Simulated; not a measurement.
**Deforming SiO₂**

```yaml
crystal:
  lattice:
    - [4.18010, 0.00000, 0.00000]
    - [0.00000, 4.18010, 0.00000]
    - [0.00000, 0.00000, 2.66780]
  atoms:
    - { symbol: Si, position: [0.00000, 0.00000, 0.00000] }
    - { symbol: Si, position: [0.50000, 0.50000, 0.50000] }
    - { symbol: O, position: [0.30670, 0.30670, 0.00000] }
    - { symbol: O, position: [0.19330, 0.80670, 0.50000] }
    - { symbol: O, position: [0.69330, 0.69330, 0.00000] }
    - { symbol: O, position: [0.80670, 0.19330, 0.50000] }
```

Atoms are numbered in the order listed.

The geometry is COD entry 9001276, unchecked; take it as a test cell.

Level of theory: DFT, PBE, PAW with the program's default frozen-core files, scalar-relativistic.

Sampling and basis: a Γ-centred 6×6×9 k mesh, Fermi–Dirac smearing of 0.03 eV, cutoff 420 eV, no spin polarisation.

The unchanged cell is at 10.85 GPa.

Semilocal functionals give too small gaps.

x, y and z are the Cartesian axes of the cell as listed; fractional coordinates follow a strain, and an engineering shear is twice the off-diagonal strain component.

With equal xy, yz and zx engineering shear strains of -3 %: energy change +19.2 meV/atom; stress change (xx, yy, zz, yz, xz, xy) 1.04, 1.04, 0.93, 8.00, 8.00, 9.90 GPa, compression positive; change of the force on O3 (-0.104, -0.104, -0.239) eV/Å; gap on the k mesh 5.63 → 5.56 eV.

Problem. With this change (equal xy, yz and zx engineering shear strains of -1 %), what becomes of the energy and stress and forces and gap?

Solution. Energy change +2.1 meV/atom; stress change (xx, yy, zz, yz, xz, xy) 0.11, 0.11, 0.10, 2.60, 2.60, 3.23 GPa, compression positive; change of the force on O3 (-0.026, -0.026, -0.071) eV/Å; gap on the k mesh 5.63 → 5.62 eV.

With equal xy, yz and zx engineering shear strains of +2 %: energy change +8.1 meV/atom; stress change (xx, yy, zz, yz, xz, xy) 0.45, 0.45, 0.37, -5.02, -5.02, -6.27 GPa, compression positive; change of the force on O5 (-0.028, -0.028, -0.123) eV/Å; gap on the k mesh 5.63 → 5.59 eV.

Problem. With this change (equal xy, yz and zx engineering shear strains of -2 %), what becomes of the energy and stress and forces and gap?

Solution. Energy change +8.4 meV/atom; stress change (xx, yy, zz, yz, xz, xy) 0.46, 0.46, 0.41, 5.26, 5.26, 6.53 GPa, compression positive; change of the force on O3 (-0.060, -0.060, -0.150) eV/Å; gap on the k mesh 5.63 → 5.59 eV.

Problem. With this change (equal xy, yz and zx engineering shear strains of +1 %), what becomes of the energy and stress and forces and gap?

Solution. Energy change +2.0 meV/atom; stress change (xx, yy, zz, yz, xz, xy) 0.11, 0.11, 0.10, -2.54, -2.54, -3.17 GPa, compression positive; change of the force on O5 (-0.018, -0.018, -0.064) eV/Å; gap on the k mesh 5.63 → 5.62 eV.

Problem. With this change (equal xy, yz and zx engineering shear strains of +3 %), what becomes of the energy and stress and forces and gap?

Solution. Energy change +18.0 meV/atom; stress change (xx, yy, zz, yz, xz, xy) 1.02, 1.02, 0.82, -7.44, -7.44, -9.31 GPa, compression positive; change of the force on O5 (-0.031, -0.031, -0.179) eV/Å; gap on the k mesh 5.63 → 5.55 eV.

Time and hardware: 7 timed runs behind this (inputs of 6 atoms) took 3.6 to 26 s of wall time each (median 3.8 s), on 2 threads of Arm Neoverse V1 or Intel Xeon Platinum 8488C (Sapphire Rapids). Launch command: `dft run input.yaml --threads 2 --pin off --max-ram 6144MiB --backend cpu --events-out ev --progress --plain --runs-dir out`. The hosts were shared, so the times are rough. The program was a development build.
